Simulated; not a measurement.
# K₃Ag, space group Pm-3m: a convergence test of the k-point mesh

Program: an electronic-structure code through its Python package.

Script `kconv_k3ag.py`:
```python
"""Convergence of K3Ag with the k-point mesh."""

import warnings

import dft as az
import pandas as pd


def main() -> None:
    warnings.simplefilter("ignore", az.DeckWarning)

    xtal = (
        az.Lattice.from_parameters(5.777752, 5.777752, 5.777752, alpha=90.0, beta=90.0, gamma=90.0)
        .atom("K", (0.5, 0.0, 0.0))
        .atom("K", (0.0, 0.5, 0.0))
        .atom("K", (0.0, 0.0, 0.5))
        .atom("Ag", (0.5, 0.5, 0.5))
    )

    calc = (
        xtal.calculation()
        .occupations("Fermi-Dirac", width=0.1)
        .functional("PBE")
        .pseudopotentials("paw")
        .stress()
    )

    rows = []
    for value in [(2, 2, 2), (3, 3, 3), (4, 4, 4), (5, 5, 5)]:
        r = calc.kpoints(*value).run(threads=1).report
        rows.append((value, r["free_energy_ev"] / len(r["lattice"]["sites"]), r["n_iterations"], sum(r["stress_gpa"][i][i] for i in range(3)) / 3, r["n_kpoints"]))

    table = pd.DataFrame(rows, columns=["mesh", "F/atom (eV)", "iterations", "P (GPa)", "k-points"])
    print(table.round(5).to_string(index=False))

    # the last row is the reference
    for row in rows[:-1]:
        shift = 1000 * (row[1] - rows[-1][1])
        print(f"{row[0]}: {shift:+.2f} meV/atom" + ("  (within 2 meV)" if abs(shift) < 2 else ""))


if __name__ == "__main__":
    main()
```

```console
$ python kconv_k3ag.py
     mesh  F/atom (eV)  iterations  P (GPa)  k-points
(2, 2, 2)  -3050.88713           7 -0.17663         4
(3, 3, 3)  -3050.86303           7  0.14302         4
(4, 4, 4)  -3050.87867           7  0.01951        10
(5, 5, 5)  -3050.88172           7  0.03011        10
(2, 2, 2): -5.41 meV/atom
(3, 3, 3): +18.69 meV/atom
(4, 4, 4): +3.05 meV/atom
```

Notes:
- Pressure is positive in compression.
- This cell is a computed structure, which may not be the phase found in nature.
- Shifts are counted from the finest mesh, which is itself no proven limit.
- Cost: about 5 core-seconds.

(Lines on the test bed's own set-up are left out of the output.)
